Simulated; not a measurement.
**PtSe$_{2}$ in the program, vacancy hop by nudged elastic band**

input.yaml:

```yaml
crystal:
  lattice:
    - [7.53016193, -4.0e-08, 0.0]
    - [-3.76508, 6.52131208, 0.0]
    - [0.0, 0.0, 10.163232]
  atoms:
    - { symbol: Se, position: [0.16459909, 0.32947848, 0.12507727] }
    - { symbol: Se, position: [0.33114253, 0.16754479, 0.37170206] }
    - { symbol: Pt, position: [0.00109692, -0.0040641, -0.00180904] }
    - { symbol: Se, position: [0.32928133, 0.16876678, 0.87165491] }
    - { symbol: Pt, position: [-0.00072102, -0.00078839, 0.50061873] }
    - { symbol: Se, position: [0.1690402, 0.83185703, 0.12675608] }
    - { symbol: Se, position: [0.3330739, 0.66388164, 0.37382926] }
    - { symbol: Pt, position: [-0.00436042, 0.49758411, 0.00244214] }
    - { symbol: Se, position: [0.16326657, 0.82891332, 0.63136504] }
    - { symbol: Se, position: [0.3314741, 0.66551746, 0.871334] }
    - { symbol: Pt, position: [-0.00315004, 0.49985442, 0.49942828] }
    - { symbol: Se, position: [0.67371003, 0.340083, 0.12474568] }
    - { symbol: Se, position: [0.83358087, 0.16395285, 0.37469552] }
    - { symbol: Pt, position: [0.49710749, 0.00171898, 0.00196151] }
    - { symbol: Se, position: [0.66513051, 0.33281054, 0.62647891] }
    - { symbol: Se, position: [0.83454433, 0.16843032, 0.87353782] }
    - { symbol: Pt, position: [0.50603358, -0.00024686, 0.4953903] }
    - { symbol: Se, position: [0.66800569, 0.83585066, 0.13111901] }
    - { symbol: Se, position: [0.83205209, 0.66708915, 0.37367375] }
    - { symbol: Pt, position: [0.50299269, 0.50591099, 0.0021495] }
    - { symbol: Se, position: [0.66787547, 0.83383804, 0.62725766] }
    - { symbol: Se, position: [0.83890789, 0.66798202, 0.87319003] }
    - { symbol: Pt, position: [0.49994708, 0.49769726, 0.50302287] }
kpoints:
  mp_grid: { grid: [2, 2, 2] }
magnetization:
  spin_polarized: false
scf:
  occupations: { method: cold, width: 0.15 }
hamiltonian:
  pseudopotentials: { kind: paw }
  xc: pbe
basis:
  ecutwfc: 420
neb:
  images: 5
  relax_end_points: true
  climbing: true
  f_tol: 0.05
  max_iterations: 40
  order_check: false
  final_atoms:
    - { symbol: Se, position: [0.16459909, 0.32947848, 0.12507727] }
    - { symbol: Se, position: [0.33114253, 0.16754479, 0.37170206] }
    - { symbol: Pt, position: [0.00109692, -0.0040641, -0.00180904] }
    - { symbol: Se, position: [0.32928133, 0.16876678, 0.87165491] }
    - { symbol: Pt, position: [-0.00072102, -0.00078839, 0.50061873] }
    - { symbol: Se, position: [0.1690402, 0.83185703, 0.12675608] }
    - { symbol: Se, position: [0.3330739, 0.66388164, 0.37382926] }
    - { symbol: Pt, position: [-0.00436042, 0.49758411, 0.00244214] }
    - { symbol: Se, position: [0.16326657, 0.82891332, 0.63136504] }
    - { symbol: Se, position: [0.16911709, 0.33226858, 0.62575945] }
    - { symbol: Pt, position: [-0.00315004, 0.49985442, 0.49942828] }
    - { symbol: Se, position: [0.67371003, 0.340083, 0.12474568] }
    - { symbol: Se, position: [0.83358087, 0.16395285, 0.37469552] }
    - { symbol: Pt, position: [0.49710749, 0.00171898, 0.00196151] }
    - { symbol: Se, position: [0.66513051, 0.33281054, 0.62647891] }
    - { symbol: Se, position: [0.83454433, 0.16843032, 0.87353782] }
    - { symbol: Pt, position: [0.50603358, -0.00024686, 0.4953903] }
    - { symbol: Se, position: [0.66800569, 0.83585066, 0.13111901] }
    - { symbol: Se, position: [0.83205209, 0.66708915, 0.37367375] }
    - { symbol: Pt, position: [0.50299269, 0.50591099, 0.0021495] }
    - { symbol: Se, position: [0.66787547, 0.83383804, 0.62725766] }
    - { symbol: Se, position: [0.83890789, 0.66798202, 0.87319003] }
    - { symbol: Pt, position: [0.49994708, 0.49769726, 0.50302287] }
```

Launch command:

```bash
dft run input.yaml --threads 4 --pin off --max-ram 8192MiB --backend cpu --events-out ev --progress --plain --runs-dir out
```

Origin of the cell: a database entry, scaled a little.

The cell is 2×2×2 cells of PtSe2 with one Se taken out; atom 10 (Se) hops into the empty site, 3.31 Å away before the end points are relaxed. All atoms were shaken by about 0.02 Å first.

Output (shortened):

```
SCF iter   1: F=—  HF=-182227.704157 eV  Δρ=4.10e-3  dr2=2.78e-1  defer=31
SCF iter   2: F=—  HF=-182227.689496 eV  S|Δr|=    0.00e0  Δρ=2.87e-3  dr2=6.91e-2  defer=86
SCF iter   3: F=—  HF=-182227.681782 eV  S|Δr|=    0.00e0  Δρ=1.62e-3  dr2=4.27e-2  defer=86
[… 6 lines left out …]
SCF iter  10: F=—  HF=-182227.675784 eV  S|Δr|=    0.00e0  Δρ=1.12e-5  dr2=1.04e-6  defer=67
SCF iter  11: F=—  HF=-182227.675784 eV  S|Δr|=    0.00e0  Δρ=5.14e-6  dr2=2.08e-7  defer=67
SCF iter  12: F=-182227.675784 eV  HF=-182227.675784 eV  S|Δr|=    0.00e0  Δρ=2.37e-6  dr2=4.47e-8
NEB iter   1: max|band force component| = 8.493e-1 eV/Å  barrier→ = 1.9833 eV  barrier← = 1.9833 eV  Δτ_max = 0.2000 Å  (84 SCF iters)
NEB iter   2: max|band force component| = 7.619e-1 eV/Å  barrier→ = 1.6961 eV  barrier← = 1.6961 eV  Δτ_max = 0.0979 Å  (59 SCF iters)
NEB iter   3: max|band force component| = 1.839e-1 eV/Å  barrier→ = 1.5764 eV  barrier← = 1.5764 eV  CI = image 3  Δτ_max = 0.0352 Å  (50 SCF iters)
NEB iter   4: max|band force component| = 1.005e-1 eV/Å  barrier→ = 1.5572 eV  barrier← = 1.5571 eV  CI = image 3  Δτ_max = 0.0324 Å  (48 SCF iters)
NEB iter   5: max|band force component| = 5.490e-2 eV/Å  barrier→ = 1.5483 eV  barrier← = 1.5483 eV  CI = image 3  Δτ_max = 0.0260 Å  (46 SCF iters)
NEB iter   6: max|band force component| = 3.502e-2 eV/Å  barrier→ = 1.5460 eV  barrier← = 1.5460 eV  CI = image 3  Δτ_max = 0.0000 Å  (44 SCF iters)
--- NEB band (7 images, 6 band iterations, 331 SCF iterations, 81 more in tests of the images' electronic states and relaxations of end points) ---
  forward barrier  = 1.545985 eV
  backward barrier = 1.545982 eV
  lagrangian_above_aufbau_ev (what the smearing adds, to first order; not taken off the barriers): saddle image -0.007609 eV, end points -0.032150 and -0.031909 eV
  climbing image's point = of an order that was not read
  energies are F+E_penalty+E_count in eV, relative to image 0
  image     s (Å)  Δ vs image 0  max|band force component| (eV/Å)
      0    0.0000      0.000000                                 —
      1    0.6107      0.390848                          2.850e-2
      2    1.2215      0.992390                          3.502e-2
  *   3    1.8323      1.545985                          1.743e-2
      4    2.4431      0.992368                          3.470e-2
      5    3.0539      0.390744                          2.821e-2
      6    3.6646      0.000003                                 —
```

The converged band:

```csv
image,path over all atoms (Å),ΔF (eV),Se x,y,z (Å)
0,0.00,0.000,0.00,4.35,8.84
1,0.61,0.391,0.00,3.95,8.55
2,1.22,0.992,0.00,3.52,8.17
3,1.83,1.546,0.00,3.26,7.63
4,2.44,0.992,0.00,3.00,7.08
5,3.05,0.391,0.00,2.57,6.70
6,3.66,0.000,0.00,2.17,6.41
```

Highest image (3), forces in eV/Å:

```xyz
23
Lattice="7.530 0.000 0.000 -3.765 6.521 0.000 0.000 0.000 10.163" Properties=species:S:1:pos:R:3:forces:R:3 pbc="T T T" image=3
Se    0.002    2.136    1.138    0.000   -0.005    0.009
Se    1.851    1.182    3.906    0.001    0.001   -0.004
Pt    0.002   -0.084   -0.064    0.000    0.004    0.001
Se    1.930    0.982    8.847    0.004    0.010   -0.001
Pt    0.002    0.015    5.050    0.000   -0.015    0.009
Se   -1.848    5.337    1.182   -0.001   -0.001    0.004
Se    0.002    4.384    3.950    0.000    0.004   -0.009
Pt   -1.878    3.178   -0.143    0.002   -0.004   -0.004
Se   -1.927    5.538    6.404   -0.004   -0.010    0.001
Se    0.002    3.260    7.625    0.000    0.000    0.000
Pt   -1.878    3.342    5.230    0.002    0.004    0.004
Se    3.767    2.368    1.381    0.000    0.002    0.005
Se    5.682    1.182    3.906   -0.001    0.001   -0.004
Pt    3.767   -0.016    0.038    0.000    0.015   -0.010
Se    3.767    2.232    6.473    0.000    0.017    0.003
Se    5.603    0.982    8.847   -0.004    0.010   -0.001
Pt    3.767    0.082    5.152    0.000   -0.004   -0.001
Se    1.851    5.337    1.182    0.001   -0.001    0.004
Se    3.767    4.152    3.706    0.000   -0.002   -0.005
Pt    1.881    3.178   -0.143   -0.002   -0.004   -0.004
Se    1.930    5.538    6.404    0.004   -0.010    0.001
Se    3.767    4.288    8.778    0.000   -0.017   -0.003
Pt    1.881    3.342    5.231   -0.002    0.004    0.004
```

Barrier of this path: 1.55 eV forwards, 1.55 eV backwards, after 6 band iterations.

Caveats: no moments, though an odd count or open d shells may carry them; no spin-orbit coupling, though heavy elements are present; the k mesh is coarse if the cell is a metal; a small cell with a neutral vacancy and no spin, whose shape can make like sites unlike; the cell is held at a rescaled volume, and strain moves barriers; the hop was drawn among near neighbours and need not be the easiest path; few images and a loose tolerance, and neither the top nor the ends were tested for their order.

Time: 18 min on 4 threads of Arm Neoverse V1 (shared host), peak memory 4.9 GiB, from the program's own first density.
